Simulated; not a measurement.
**What settings do to one calculation: K started on a Hf site in cubic perovskite SrHfO3, 10 atoms, charge −3**

unnamed code (PAW, plane waves), atoms fixed. The base input:

```yaml
crystal:
  lattice:
    - [8.211132, 0.000000, 0.000000]
    - [0.000000, 4.105566, 0.000000]
    - [0.000000, 0.000000, 4.105566]
  atoms:
    - { symbol: Sr, position: [0.995809, 0.006631, 0.009744] }
    - { symbol: Sr, position: [0.498847, 0.999861, 0.006984] }
    - { symbol: K, position: [0.250825, 0.496887, 0.512898] }
    - { symbol: Hf, position: [0.755026, 0.482567, 0.502564] }
    - { symbol: O, position: [0.241816, 0.492900, 0.989591] }
    - { symbol: O, position: [0.752982, 0.508538, 0.002370] }
    - { symbol: O, position: [0.999284, 0.514075, 0.511893] }
    - { symbol: O, position: [0.493462, 0.495417, 0.494659] }
    - { symbol: O, position: [0.247548, 0.006065, 0.503732] }
    - { symbol: O, position: [0.747494, 0.008034, 0.495067] }
kpoints:
  mp_grid: { grid: [2, 2, 2], shift: [0.5, 0.5, 0.5] }
hamiltonian:
  xc: pbesol
total_charge: -3
scf:
  occupations: { method: fermi_dirac, width: 0.01 }
output:
  forces: true
  eigenvalues: true
  populations: true
  charged_corrections: { epsilon: 26 }
```

Command:

```sh
dft run in.yaml --threads 8 --pin off --max-ram 118750MiB --runs-dir r --events-out ev --progress --plain --backend cuda --devices 0,
```

It converged in 13 iterations and 1.8 s of wall time on one NVIDIA GB300 with 8 processor threads, on a host shared with other runs; peak host memory 1.7 GiB; largest force component 8.40 eV/Å. The cutoff was the default, 420 eV. The base isn't a converged reference: it has few k points, and its atoms are unrelaxed, some of them close together. Each run below changes the keys shown and caps the iterations.

```
run                                                                     changed     ending  iterations  free energy less the base (meV per atom)  rms change of forces (eV/Å)  change of pressure (GPa)  wall time (s, shared host)
  1            ecutwfc 300 eV, mixing algorithm broyden, xc revpbe, max_iter 90  converged          22                                other zero                        0.174                         –                     1.9 GPU
  2                             dispersion rvv10, max_iter 14, n_extra_bands 60    refused           –                                         –                            –                         –                           –
  3                                               ecutrho_ratio 6, max_iter 100  converged          13                                       0.0                        0.000                         –                     1.8 GPU
  4  xc_grid 3 (2 is the default), dispersion d3bj, ecutwfc 120 eV, max_iter 90  converged          30                                other zero                        4.026                         –                     1.9 GPU
  5           ecutrho_ratio 2, dr2_threshold 1e-12, width 0.03 eV, max_iter 100  converged          19                                      -2.3                        0.008                         –                     2.2 GPU
  6                                                ecutwfc 350 eV, max_iter 100  converged          14                                      54.0                        0.012                         –                     1.8 GPU
```

«Other zero»: another functional, charge or dispersion term moves the zero of energy, so the difference says nothing of accuracy.

Problem. Which changes leave the result alone, and which of the same physical model moves the forces most?

Solution. The forces move by under 0.002 eV/Å in run 3. Run 6 (ecutwfc 350 eV, max_iter 100) moves them most among the runs with the same functional, charge and dispersion term, by 0.012 eV/Å.

Problem. Why did some runs give no result?

Solution. - run 2: inconsistent input (hamiltonian.dispersion, hamiltonian.xc): `dispersion: rvv10` has no transferable b for PBE exchange — Sabatini et al. (2013) fitted b=6.3 to rPW86, and the PBE refits of Peng & Perdew (2017) are task-dependent (b=6.6 S22 / b=10.0 layered). …
